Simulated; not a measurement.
**InSe: the effect of functional**

Crystal: InSe.

```
CELL_PARAMETERS angstrom
5.70745 -2.01271 0.00000
5.70745 2.01271 0.00000
-1.68806 0.00000 4.67395
ATOMIC_POSITIONS crystal
In 0.88820 0.88820 0.04684
In 0.11180 0.11180 0.95316
Se 0.66093 0.66093 0.66896
Se 0.33907 0.33907 0.33104
```

The cell comes from a database or a generator and needn't be the stable form of this composition.

The cell isn't the ideal one: volume scaled by 0.94.

Alike in all runs:

| Property | Result |
| --- | --- |
| Program | unnamed code |
| Task | single point |
| Potentials or basis | all-electron LAPW, scalar-relativistic |
| Cutoff | 253 eV (chosen from the basis error) |
| Basis error allowed | 0.002 eV/atom |
| k mesh | 7 × 7 × 6 |
| Occupations | fermi-dirac, width 0.05 eV |
| Spin | no spin polarisation |

Question: One run gave: gap on the mesh 1.10 eV; pressure 0.5 GPa; largest force 0.41 eV/Å. Which functional did it use?
A. r2SCAN
B. PBEsol
C. LDA

Answer: C.

```tsv
functional	gap on the mesh (eV)	pressure (GPa)	largest force (eV/Å)
LDA	1.10	0.5	0.41
PBEsol	1.18	2.3	0.58
r2SCAN	1.63	3.7	0.53
```

Caveats: spin-orbit coupling is left out, which moves the levels of the heavy elements; an odd mesh through Γ misses points on the zone boundary, where band edges often lie.

Wall-clock times with 4 atoms in the input: PBEsol single point, 63 s; LDA single point, 63 s; r2SCAN single point, 72 s. They ran on 2 threads of Arm Neoverse V1. Launch command: `dft run input.yaml --threads 2 --pin off --max-ram 6144MiB --backend cpu --events-out ev --progress --plain --runs-dir out`. This isn't a like-for-like benchmark. The hosts were shared, so the times are rough. The program was a development build.
